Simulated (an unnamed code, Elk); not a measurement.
**CdSe: Kohn–Sham core eigenvalues**

```
Cd Se
1.0
     0.00000    3.07027    3.07027
     3.07027    0.00000    3.07027
     3.07027    3.07027    0.00000
Cd Se
1 1
Direct
  0.00000 0.00000 0.00000
  0.25000 0.25000 0.25000
```

Atoms are numbered in the order listed.

The cell is the one relaxed in the Materials Project (mp-2691), not relaxed further here; entries there can be hypothetical.

Level of theory: DFT, PBE, all-electron APW+lo, Dirac cores, scalar-relativistic bands (Elk 11.2.3 with local patches).

Settings: a Γ-centred 7×7×7 k mesh, Fermi–Dirac smearing of 0.0136 eV, R·Kmax = 8 on the mean sphere radius, lmax = 10, no spin polarisation; the unnamed code's LAPW agrees with Elk's plain run of this crystal within 0.15 eV in the gap (where the two part, Elk's levels and gaps are left out).

Levels are Kohn–Sham eigenvalues in eV below the valence-band top. Cores are solved by the Dirac equation on point nuclei, without Breit or QED terms; the bands are scalar-relativistic. These are initial-state values: measured binding energies are usually larger (except deep s levels of the heaviest atoms), while splittings and shifts carry over better.

Cd1 (sphere radius 2.40 bohr, 46.20 e inside): 1s 26505.8, 2s 3930.5, 2p1/2 3658.7, 2p3/2 3466.2, 3s 729.14, 3p1/2 620.24, 3p3/2 585.87, 3d3/2 393.22, 3d5/2 386.23, 4s 101.59

**Question.** List the core levels of Se2.

**Answer.** 1s 12494.5, 2s 1599.97, 2p1/2 1434.63, 2p3/2 1392.87, 3s 206.92, 3p1/2 150.38, 3p3/2 144.51.

**Question.** What are the spin–orbit splittings of the core shells of Se2?

**Answer.** 2p 41.8 eV, 3p 5.9 eV.

Shifts from these values (positive: deeper below the valence-band top) under changes of the run:

| change | Cd1 1s (eV) | Cd1 4s (eV) | Se2 1s (eV) | Se2 3p3/2 (eV) |
| --- | --- | --- | --- | --- |
| functional AM05 | -30.19 | -0.21 | -19.87 | -0.30 |
| volume scaled by 0.95 | +0.08 | +0.10 | +0.08 | +0.10 |
| functional revPBE | +1.09 | +0.02 | +0.78 | 0.00 |
| volume scaled by 0.96 | +0.06 | +0.08 | +0.07 | +0.08 |
| volume scaled by 0.99 | +0.01 | +0.02 | +0.02 | +0.02 |
| volume scaled by 1.02 | -0.02 | -0.03 | -0.03 | -0.04 |
| volume scaled by 1.06 | -0.06 | -0.09 | -0.08 | -0.10 |
| volume scaled by 0.94 | +0.10 | +0.12 | +0.10 | +0.13 |
| volume scaled by 0.98 | +0.03 | +0.04 | +0.03 | +0.04 |
| volume scaled by 1.01 | -0.01 | -0.02 | -0.02 | -0.02 |
| volume scaled by 1.04 | -0.05 | -0.06 | -0.06 | -0.07 |

Wall time with 2 atoms in the input: unnamed code, 41 s, on one thread of Arm Neoverse processors (where recorded). Time covers all that its run computed. Some hosts were shared, so times are rough. The unnamed code was a development build.
